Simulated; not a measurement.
The following input was run with an electronic-structure code.

```yaml
crystal:
  lattice:
    - [3.8899422413, 0.0, 0.0]
    - [-1.9449711207, 3.3687888001, 0.0]
    - [0.0, 0.0, 6.5311924878]
  atoms:
    - { symbol: Li, position: [0.0, 0.0, 0.5] }
    - { symbol: Hf, position: [0.0, 0.0, 0.0] }
    - { symbol: Se, position: [0.33333333, 0.66666667, 0.2161600491] }
    - { symbol: Se, position: [0.66666667, 0.33333333, 0.7838399509] }
basis:
  ecutwfc: 420
kpoints:
  mp_grid: { grid: [15, 15, 6] }
hamiltonian:
  xc: pbe
scf:
  occupations: { method: gaussian, width: 0.1 }
output:
  forces: true
  stress: true
  eigenvalues: true
```

It can be run as
```bash
dft run input.yaml --threads 1 --pin off --backend cpu --events-out ev --progress --plain --runs-dir out  # memory cap (--max-ram) not shown
```

All numbers below come from DFT PBE, scalar-relativistic, plane waves, PAW.

From the run's log, abridged (iterations and final results):

```
SCF iter   1: F=—  HF=-26868.894983 eV  |F-HF|=—  |Δ(HF+E_count)|=         —  Δρ=2.36e-3  dr2=6.76e-3  ethr=1.77e-3  ⟨swp⟩=5.7  Hψ=18313  notcnv=0
SCF iter   2: F=—  HF=-26868.895320 eV  |F-HF|=—  |Δ(HF+E_count)|=   3.37e-4  Δρ=8.52e-4  dr2=5.07e-4  ethr=1.11e-5  ⟨swp⟩=2.0  Hψ=8810  notcnv=0
SCF iter   3: F=—  HF=-26868.895344 eV  |F-HF|=—  |Δ(HF+E_count)|=   2.38e-5  Δρ=3.47e-4  dr2=2.89e-4  ethr=8.32e-7  ⟨swp⟩=2.0  Hψ=9515  notcnv=0
SCF iter   4: F=—  HF=-26868.895274 eV  |F-HF|=—  |Δ(HF+E_count)|=   6.95e-5  Δρ=9.01e-5  dr2=7.63e-6  ethr=4.74e-7  ⟨swp⟩=2.0  Hψ=9511  notcnv=0
SCF iter   5: F=—  HF=-26868.895312 eV  |F-HF|=—  |Δ(HF+E_count)|=   3.76e-5  Δρ=2.96e-5  dr2=1.14e-6  ethr=1.25e-8  ⟨swp⟩=2.0  Hψ=9514  notcnv=0
SCF iter   6: F=—  HF=-26868.895312 eV  |F-HF|=—  |Δ(HF+E_count)|=   2.15e-8  Δρ=1.73e-5  dr2=2.14e-7  ethr=1.87e-9  ⟨swp⟩=2.0  Hψ=9701  notcnv=0
SCF iter   7: F=-26868.895312 eV  HF=-26868.895312 eV  |F-HF|=4.38e-9  |Δ(HF+E_count)|=   2.00e-7  Δρ=3.79e-6  dr2=9.72e-9  ethr=1.64e-10  ⟨swp⟩=8.3  Hψ=22758  notcnv=0
SCF 1 converged in 7 iterations: F = -26868.895312 eV  dr2 = 9.72e-9
SCF converged after 7 iterations
Free energy (F): -26868.895312 eV
Harris-Foulkes:  -26868.895312 eV  (|F-HF|=4.38e-9)
Internal energy: -26868.884820 eV  (E = F + TS)
E sigma→0 (E₀):  -26868.890066 eV
Entropy (-TS):   -0.010491 eV (-2.623 meV/atom)
Fermi energy:    11.499295 eV
--- Per-component energies (eV) ---
  E_band       = -977.095495
  E_kinetic    = 685.363949
  E_local      = -13176.282373  (includes V_loc(G=0)·N_el)
  E_nonlocal   = -2470.046878
  E_hartree    = 6305.767433
  E_xc         = -520.997236
  E_vxc        = -478.970955  (∫ρ·V_xc dr)
  E_paw        = -10769.884069  (= ΣΔE_a)
  E_vpaw       = 1851.300565  (= ΣTr[D̂ρ^β])
  E_aug_tail   = -0.001176  (compensation charges beyond the density's cutoff)
  E_ewald      = -6922.804470
  E_smearing   = -0.010491  (= −TS)
--- Forces (eV/Å), atoms counted from 1 ---
  atom   1  Li     0.00000000     0.00000000     0.00000000
  atom   2  Hf     0.00000000     0.00000000     0.00000000
  atom   3  Se     0.00000000     0.00000000     1.94027002
  atom   4  Se     0.00000000     0.00000000    -1.94027002
--- Stress (GPa, compression-positive) ---
        0.424298       0.000000       0.000000
        0.000000       0.424298       0.000000
        0.000000       0.000000       7.535045
  P = ⅓ Tr σ = 2.7945 GPa (27.945 kbar)
--- Band table (eV; the first three rows and the last of 146) ---
  k-point 0: bands = ["-51.7712", "-36.9936", "-36.9936", "-36.9930", "-36.9930", "-36.9823", "-36.9823", "-36.9815", "-36.9815", "-36.9734", "-36.9733", "-36.2559", "-20.4720", "-20.4720", "-20.4115", "-3.6040", "-2.3924", "-1.7363", "-1.7282", "-1.7277", "-1.7277", "-1.7031", "-1.7031", "-1.5855", "4.9913", "6.9434", "6.9434", "9.1325", "9.4633", "9.4633", "11.6738", "11.6738", "12.0415", "13.1959", "14.3221", "15.1572", "15.1572"]
  k-point 1: bands = ["-51.7712", "-36.9936", "-36.9936", "-36.9930", "-36.9930", "-36.9823", "-36.9823", "-36.9815", "-36.9815", "-36.9734", "-36.9733", "-36.2559", "-20.4720", "-20.4720", "-20.4115", "-3.5830", "-2.4212", "-1.7363", "-1.7285", "-1.7277", "-1.7277", "-1.7031", "-1.7031", "-1.5947", "5.1410", "6.9471", "6.9471", "8.7412", "9.4518", "9.4518", "11.6580", "11.6580", "12.0590", "13.6035", "14.4757", "15.2153", "15.2153"]
  k-point 2: bands = ["-51.7712", "-36.9936", "-36.9936", "-36.9930", "-36.9930", "-36.9823", "-36.9823", "-36.9815", "-36.9815", "-36.9734", "-36.9733", "-36.2559", "-20.4720", "-20.4720", "-20.4115", "-3.5374", "-2.4834", "-1.7363", "-1.7291", "-1.7278", "-1.7278", "-1.7031", "-1.7031", "-1.6112", "5.5138", "6.9545", "6.9545", "8.0059", "9.4290", "9.4290", "11.6258", "11.6258", "12.0045", "14.5286", "14.8694", "15.3536", "15.3536"]
  k-point 145: bands = ["-51.7686", "-36.9931", "-36.9930", "-36.9930", "-36.9925", "-36.9822", "-36.9820", "-36.9820", "-36.9816", "-36.9730", "-36.9730", "-36.2552", "-20.5462", "-20.5462", "-20.3849", "-2.3793", "-2.3793", "-1.7520", "-1.7464", "-1.7081", "-1.7081", "-1.7047", "-1.6590", "-1.6590", "5.5530", "5.9430", "5.9430", "7.3353", "7.8076", "7.8076", "11.8159", "12.7471", "12.7471", "14.8008", "14.8008", "16.2501", "16.2501"]
```

Self-consistency was reached.

Spin–orbit coupling is left out, which can shift energies with elements as heavy as these. Spin polarisation was left out, and a magnetic state may lie lower.

Timing: the PBE single point behind this (4 atoms in its input) took 14 s (wall time) on one thread (processor not recorded). The program was a development build.
